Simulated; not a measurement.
## ZrIr: enthalpy against pressure

ZrIr, Pm-3m, a = 3.305 Å. The structure is a COD entry; whether it is the stable form wasn't checked. The program: PBE, PAW, 420 eV, Γ-centred 12×12×12 mesh on 2 atoms, Gaussian smearing 0.10 eV; no spin polarisation. Cell and atoms are relaxed at each pressure, and no other structure is tried, so the rows at high pressure may lie past a change of phase. y is the enthalpy over the state at zero pressure; there V0 = 18.042 Å³/atom. The pressures are the targets, met within 0.07 GPa.

```
P (GPa) y (eV/atom)
   -2.0      -0.2264
    0.0       0.0000
    2.0       0.2240
    5.0            ?
   10.0       1.0986
   20.0       2.1507
   40.0       4.1515
```

**Question.** Fit y = c1 P + c2 P² + c3 P³ to the other rows, say what c1 and c2 mean, and predict the missing value.

**Answer.** Least squares on the rows shown. y = 0.11253 P − 0.00028130 P² + 1.5679×10⁻⁶ P³. Since dH/dP = V, c1 is V0: 0.11253 eV/GPa × 160.2 = 18.027 Å³ against 18.042; c2 = −V0/(2B0) gives B0 = 200 GPa, where a Birch–Murnaghan fit to the volumes of the same runs (not shown) gives 190 GPa: a cubic over this range folds the higher terms into c2. At P = 5.0 the fit asked for gives 0.5558 eV/atom. The run gave 0.5558 eV/atom, the same to the digits shown.

The mesh isn't the same in all rows (12×12×12, 14×14×14). Spin–orbit coupling is left out, which can shift energies with elements as heavy as these.

Timing: 7 of the runs behind this (inputs of 2 atoms) needed 5.8 to 15 s of wall time each (median 12 s), on one thread of Arm Neoverse V2 (where recorded). Among them: PBE cell relaxation, 13 s. Launch command of the longest: `dft run input.yaml --threads 1 --pin off --max-ram 1331MiB --backend cpu --events-out ev --progress --plain --runs-dir out`. Some hosts were shared with other jobs. The program was a development build.
